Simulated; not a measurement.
Run on LiC: DFT, LDA, all-electron LAPW, scalar-relativistic.

The cell is entry 1521871 of the Crystallography Open Database, unrelaxed.

Command: `dft run input.yaml --threads 1 --pin off --max-ram 3072MiB --backend cpu --events-out ev --progress --plain --runs-dir out` It took 110 s on 1 thread of Arm Neoverse N1, on a shared host, peak memory 0.79 GiB.

```yaml
crystal:
  lattice:
    - [-1.826, 2.4156, 2.7172]
    - [1.826, -2.4156, 2.7172]
    - [1.826, 2.4156, -2.7172]
  atoms:
    - { symbol: Li, position: [0.736, 0.236, 0.5] }
    - { symbol: Li, position: [0.264, 0.764, 0.5] }
    - { symbol: C, position: [0.1269, 0.0, 0.1269] }
    - { symbol: C, position: [0.8731, 0.0, 0.8731] }
kpoints:
  mp_grid: { grid: [8, 8, 8] }
scf:
  occupations: { method: fermi_dirac, width: 0.05 }
hamiltonian:
  xc: lda
  pseudopotentials: { kind: all_electron, lapw: { basis_error: 0.001 } }
output:
  forces: true
  stress: true
  eigenvalues: true
  populations: true
```

Output:

```
Li: projections on atomic orbitals take those of the free atom 1s2 2s1, of charge +0.00 (hamiltonian.pseudopotentials.projection_atoms)
C: projections on atomic orbitals take those of the free atom 1s2 2s2 2p2, of charge +0.00 (hamiltonian.pseudopotentials.projection_atoms)
LAPW: plane waves up to 13.685 Å⁻¹, error target 1.0e-3 eV per atom; small_component_spin mean_spin; Li in spheres of 0.613 Å, 3 of its electrons in bands, Dirac shells []; C in spheres of 0.613 Å, 6 of its electrons in bands, Dirac shells [] (how accurate: hamiltonian.pseudopotentials.lapw.basis_error, Limitations)
Engine: dft
Pseudopotentials: kind: all_electron
Pseudopotential: Li, LAPW, valence charge 3, lapw/all_electron/scalar/gaussian/Li, Koelling and Harmon's equation, gaussian nucleus
Pseudopotential: C, LAPW, valence charge 6, lapw/all_electron/scalar/gaussian/C, Koelling and Harmon's equation, gaussian nucleus
Functional definition: SPW92
  exchange = slater_x
  correlation = pw_c
Crystal: 4 atoms, lattice volume = 47.941 Å³
Basis set: ecut = 713.5747264409075 eV, 2059 PW (Γ), FFT grids on a1, a2+a3, a3, exchange–correlation at level 2
Bands: 13, of which v1, the nominal top of the filled ones, is band 9 counted from 1 (8 counted from 0)
Symmetry: 8 space group operations
Space group: Immm (ITA 71), of the structure as read, at distance tolerance 3.6e-5 Å
k-points: 95 of 512
Non-local potential: Li, projectors of the file, none
Non-local potential: C, projectors of the file, none
Initial density: superposition of atomic densities (chi_scale 0.1, normalization cell, long waves kept (reshape's long-wave potential 0.00 eV rms))
Initial wavefunctions: plane waves of lowest kinetic energy (no species holds an atomic orbital)
Functional: x = slater, c = lda
iter 1 solved again at ethr=4.25e-2 eV; its pass at ethr=1.00e-1 eV (dr2=7.65e0 eV) is discarded
SCF iter   1: F=—  HF=-2463.874654 eV  |F-HF|=—  |Δ(HF+E_count)|=         —  Δρ=1.13e-1  dr2=7.71e0  ethr=4.25e-2  ⟨swp⟩=2.0  Hψ=8637  notcnv=0
preconditioner: auto → none  [insulator: Δε(μ)=4.873 eV  Ē_g=12.409 eV  σ=0.050 eV  W_gap=1.00  n_scr=14 (ndim 8)  ℏωp=17.0 eV  f_vac=0.000  D(μ)=0.00/eV (n_scr^D=0)  ε∞_Penn≈2.9]
iter 2 solved again at ethr=1.71e-3 eV; its pass at ethr=4.25e-2 eV (dr2=3.07e-1 eV) is discarded
SCF iter   2: F=—  HF=-2460.991069 eV  |F-HF|=—  |Δ(HF+E_count)|=    2.88e0  Δρ=3.20e-2  dr2=3.07e-1  ethr=1.71e-3  ⟨swp⟩=2.0  Hψ=6838  notcnv=0
SCF iter   3: F=—  HF=-2460.893731 eV  |F-HF|=—  |Δ(HF+E_count)|=         —  Δρ=1.44e-2  dr2=4.70e-2  ethr=1.71e-3  ⟨swp⟩=3.0  Hψ=3529  notcnv=0
the basis was enlarged: its passes take 24.6 KiB over the memory plan, 1 of 1 planned eigensolver slots
SCF iter   4: F=—  HF=-2460.879810 eV  |F-HF|=—  |Δ(HF+E_count)|=   1.39e-2  Δρ=1.51e-3  dr2=5.50e-4  ethr=2.61e-4  ⟨swp⟩=3.0  Hψ=3324  notcnv=0
SCF iter   5: F=—  HF=-2460.879785 eV  |F-HF|=—  |Δ(HF+E_count)|=   2.55e-5  Δρ=1.21e-4  dr2=4.95e-6  ethr=3.06e-6  ⟨swp⟩=3.0  Hψ=2997  notcnv=0
SCF iter   6: F=—  HF=-2460.879787 eV  |F-HF|=—  |Δ(HF+E_count)|=   2.41e-6  Δρ=1.35e-5  dr2=1.12e-7  ethr=2.75e-8  ⟨swp⟩=3.0  Hψ=3055  notcnv=0
SCF iter   7: F=-2460.879787 eV  HF=-2460.879787 eV  |F-HF|=3.05e-9  |Δ(HF+E_count)|=   7.13e-9  Δρ=3.11e-6  dr2=3.87e-9  ethr=6.24e-10  ⟨swp⟩=3.0  Hψ=3228  notcnv=0
SCF 1 converged in 7 iterations: F = -2460.879787 eV  dr2 = 3.87e-9
SCF converged after 7 iterations
Free energy (F): -2460.879787 eV
Harris-Foulkes:  -2460.879787 eV  (|F-HF|=3.05e-9)
Internal energy: -2460.879787 eV  (E = F + TS)
E sigma→0 (E₀):  -2460.879787 eV
Fermi energy:    2.412909 eV
--- Per-component energies (eV) ---
  E_band       = -1232.140535
  E_kinetic    = 2441.941615
  E_xc         = -370.976958
  E_electrostatic = -4531.844444  (all electrons and nuclei)
  E_smearing   = -0.000000  (= −TS)
  E_closure    = 0.000000  (closes the sum)
  E_atoms      = -2436.833740  (free atoms, spherical and without spin; not in F)
  Σ components = -2460.879787   (vs F -2460.879787, Δ=0.00e0)
  Basis errors (estimates in eV, not in F): energy 4.1e-4 per atom: plane waves 3.7e-4 (2.4e-4 summed), levels above the bands 1.1e-72, relativity 2.8e-8, radial functions 3.2e-5, core shells 0.0e0; eigenvalues (radial functions only) 2.0e-6; not estimated: angular momenta, meshes, grids; target (lapw.basis_error) 1.0e-3; muffin-tin radii Li 0.613 Å, C 0.613 Å
--- Forces (eV/Å), atoms counted from 1 ---
  atom   1  Li     0.00000000     0.00000000     0.03029037
  atom   2  Li    -0.00000000    -0.00000000    -0.03029037
  atom   3  C      0.00000000     2.21068587     0.00000000
  atom   4  C     -0.00000000    -2.21068587     0.00000000
  max |Σ_I F_I| component: 0.00e0 eV/Å
--- Stress (GPa, compression-positive) ---
       -3.867852       0.000000       0.000000
        0.000000       4.660983      -0.000000
        0.000000      -0.000000      -4.504335
  P = ⅓ Tr σ = -1.2371 GPa (-12.371 kbar)
--- Band table (eV; the first three rows and the last of 95) ---
  k-point 0: bands = ["-258.8711", "-258.8198", "-41.5998", "-41.5531", "-11.4437", "-1.2662", "-1.2050", "0.1289", "0.2642", "4.0564", "7.3486", "8.1143", "10.1460"]
  k-point 1: bands = ["-258.8711", "-258.8198", "-41.5984", "-41.5541", "-11.4017", "-1.7970", "-0.6987", "-0.0576", "0.1085", "4.3837", "6.7787", "8.3829", "9.9524"]
  k-point 2: bands = ["-258.8711", "-258.8198", "-41.5948", "-41.5566", "-11.2972", "-2.1960", "-0.7792", "-0.4367", "0.1876", "5.1479", "5.5187", "9.0460", "10.2666"]
  k-point 94: bands = ["-258.8711", "-258.8198", "-41.5818", "-41.5690", "-11.1545", "-3.0115", "-1.5150", "-0.5497", "-0.1796", "7.6085", "8.4954", "8.5778", "9.7548"]
--- Löwdin populations: 4 sites ---
  site symbol       q [e]
     0     Li      2.3190
     1     Li      2.3190
     2      C      6.6146
     3      C      6.6146
  spilling = 0.007380 (of n_electrons = 18.000000)
```

populations.tsv:

```
# site	symbol	l	j	q
# orbitals = lowdin
# n_electrons = 18.000000
# spilling = 0.007380
# projection_atom_Li: 1s2 2s1
# projection_atom_C: 1s2 2s2 2p2
0	Li	0_1S	-	1.982252
0	Li	0_2S	-	0.336722
1	Li	0_1S	-	1.982252
1	Li	0_2S	-	0.336722
2	C	0_1S	-	1.990196
2	C	0_2S	-	1.292990
2	C	1_2P	-	3.331422
3	C	0_1S	-	1.990196
3	C	0_2S	-	1.292990
3	C	1_2P	-	3.331422
```

Next run (one bond, the shortest of the undistorted cell, set to 1.373 Å), as changes to the input before:

```diff
-    - { symbol: C, position: [0.1269, 0.0, 0.1269] }
-    - { symbol: C, position: [0.8731, 0.0, 0.8731] }
+    - { symbol: C, position: [0.142128, 0.0, 0.142128] }
+    - { symbol: C, position: [0.857872, 0.0, 0.857872] }
 kpoints:
```

Results part of the output:

```
SCF 1 converged in 7 iterations: F = -2460.442446 eV  dr2 = 1.06e-9
the search or the solves at the SCF's close seem to have found levels that the self-consistency loop had missed (the run counts 1). By its estimate they hold under 1e-12 electrons; where the run keeps them, the occupations were computed again with them
SCF converged after 7 iterations
Free energy (F): -2460.442446 eV
Harris-Foulkes:  -2460.442446 eV  (|F-HF|=8.99e-10)
Internal energy: -2460.442446 eV  (E = F + TS)
E sigma→0 (E₀):  -2460.442446 eV
Fermi energy:    2.164170 eV
--- Per-component energies (eV) ---
  E_band       = -1232.330309
  E_kinetic    = 2431.169111
  E_xc         = -368.321373
  E_electrostatic = -4523.290185  (all electrons and nuclei)
  E_smearing   = -0.000000  (= −TS)
  E_closure    = 0.000000  (closes the sum)
  E_atoms      = -2436.833740  (free atoms, spherical and without spin; not in F)
  Σ components = -2460.442446   (vs F -2460.442446, Δ=0.00e0)
  Basis errors (estimates in eV, not in F): energy 4.1e-4 per atom: plane waves 3.7e-4 (2.4e-4 summed), levels above the bands 6.0e-76, relativity 1.4e-8, radial functions 3.7e-5, core shells 0.0e0; eigenvalues (radial functions only) 4.0e-6; not estimated: angular momenta, meshes, grids; target (lapw.basis_error) 1.0e-3; muffin-tin radii Li 0.687 Å, C 0.687 Å
--- Forces (eV/Å), atoms counted from 1 ---
  atom   1  Li     0.00000000     0.00000000     0.12694606
  atom   2  Li     0.00000000    -0.00000000    -0.12694606
  atom   3  C      0.00000000    -6.80188202     0.00000000
  atom   4  C     -0.00000000     6.80188202     0.00000000
  max |Σ_I F_I| component: 0.00e0 eV/Å
--- Stress (GPa, compression-positive) ---
       -3.412218       0.000000       0.000000
        0.000000     -31.385961      -0.000000
        0.000000      -0.000000      -3.800352
  P = ⅓ Tr σ = -12.8662 GPa (-128.662 kbar)
--- Band table (eV; the first three rows and the last of 95) ---
  k-point 0: bands = ["-259.7044", "-259.6903", "-41.4338", "-41.3859", "-10.6807", "-1.8127", "-1.0531", "0.7579", "0.9026", "3.3562", "6.3167", "7.9584", "10.6462"]
  k-point 1: bands = ["-259.7044", "-259.6903", "-41.4322", "-41.3869", "-10.6274", "-2.1862", "-0.6464", "0.5115", "0.6364", "3.7071", "5.8800", "8.2758", "10.3218"]
  k-point 2: bands = ["-259.7044", "-259.6903", "-41.4286", "-41.3895", "-10.4938", "-2.6272", "-0.4091", "0.0557", "0.3465", "4.4452", "4.8442", "8.9698", "10.4195"]
  k-point 94: bands = ["-259.7044", "-259.6903", "-41.4152", "-41.4021", "-10.2944", "-3.5070", "-1.1709", "-0.2944", "-0.0821", "7.3099", "7.4190", "7.7729", "10.2401"]
--- Löwdin populations: 4 sites ---
  site symbol       q [e]
     0     Li      2.3124
     1     Li      2.3124
     2      C      6.6252
     3      C      6.6252
  spilling = 0.006939 (of n_electrons = 18.000000)
```
